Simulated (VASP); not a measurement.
A calculation with VASP 6.6.1 of C3N4 (ASE script, structure from a POSCAR):

File run.py:

```python
from ase.calculators.vasp import Vasp
from ase.dft.bandgap import bandgap
from ase.io import read

atoms = read('POSCAR')
calc = Vasp(
    directory='calc',
    xc='pbe',
    pp='PBE',
    setups='materialsproject',
    prec='Accurate',
    encut=520,
    ediff=1e-06,
    ismear=0,
    sigma=0.02,
    lreal=False,
    lasph=True,
    nelm=80,
    algo='Normal',
    isif=2,
    lwave=False,
    lcharg=False,
    kpts=[8, 8, 8],
    gamma=True,
)
atoms.calc = calc

print('energy (eV):', atoms.get_potential_energy())
print('free energy (eV):', atoms.get_potential_energy(force_consistent=True))
print('forces (eV/A):')
print(atoms.get_forces())
print('stress (eV/A^3, Voigt):', atoms.get_stress())
print('Fermi level (eV):', calc.get_fermi_level())
gap, top, bottom = bandgap(calc)
print('band gap (eV):', gap, 'from (spin, k, band)', top, 'to', bottom)
```

File POSCAR:

```
C3N4
1.0
    3.4567650000      0.0000000000      0.0000000000
    0.0000000000      3.4567650000      0.0000000000
    0.0000000000      0.0000000000      3.4567650000
N C
4 3
Direct
    0.7543130000      0.2456870000      0.2456870000
    0.2456870000      0.7543130000      0.2456870000
    0.7543130000      0.7543130000      0.7543130000
    0.2456870000      0.2456870000      0.7543130000
    0.0000000000      0.5000000000      0.0000000000
    0.5000000000      0.0000000000      0.0000000000
    0.0000000000      0.0000000000      0.5000000000
```

Potentials or basis: VASP PAW PBE potentials, release 64 (N, C).

Run with:

```console
$ python run.py
```

The cell comes from a database or a generator and needn't be the stable form of this composition.

Question: Write the same calculation in another form: native input, structure from a POSCAR.

Answer: As run:

File INCAR:

```
SYSTEM = C3N4
PREC     = Accurate       ! precision mode
ENCUT    = 520            ! plane-wave cutoff, eV
EDIFF    = 1E-6           ! SCF threshold, eV
ISMEAR   = 0              ! smearing method
SIGMA    = 0.02           ! smearing width, eV
LREAL    = .False.        ! projectors in reciprocal space
LASPH    = .True.         ! aspherical terms in the spheres
NELM     = 100            ! most SCF steps
ALGO     = Normal         ! electronic algorithm
ISIF     = 2              ! what is computed and relaxed
LWAVE    = .False.        ! write WAVECAR
LCHARG   = .False.        ! write CHGCAR
GGA      = PE             ! functional
```

The input KPOINTS:

```
regular mesh
0
Gamma
  8 8 8
  0 0 0
```

Contents of POSCAR:

```
C3N4
1.0
    3.4567650000      0.0000000000      0.0000000000
    0.0000000000      3.4567650000      0.0000000000
    0.0000000000      0.0000000000      3.4567650000
N C
4 3
Direct
    0.7543130000      0.2456870000      0.2456870000
    0.2456870000      0.7543130000      0.2456870000
    0.7543130000      0.7543130000      0.7543130000
    0.2456870000      0.2456870000      0.7543130000
    0.0000000000      0.5000000000      0.0000000000
    0.5000000000      0.0000000000      0.0000000000
    0.0000000000      0.0000000000      0.5000000000
```

Potentials or basis: VASP PAW PBE potentials, release 64 (N, C).

The run is started by

```console
$ cat potpaw_PBE.64/N/POTCAR potpaw_PBE.64/C/POTCAR > POTCAR
$ mpirun -np 1 vasp_std > vasp.out
```

Both were run:

|  | ASE script, structure from a POSCAR | native input, structure from a POSCAR |
| --- | --- | --- |
| Pressure | -0.2 GPa | -0.2 GPa |
| Band gap on the k mesh | 2.50 eV, direct | 2.50 eV, direct |

Keys that steer only the numerical path or the files written may differ.

Run times: of two timed runs behind this (PBE single point; inputs of 7 atoms), the shorter took 20 s of wall time and the longer 27 s, on one MPI rank of Intel Xeon 6975P-C (Granite Rapids). The hosts were shared, so the times are rough.
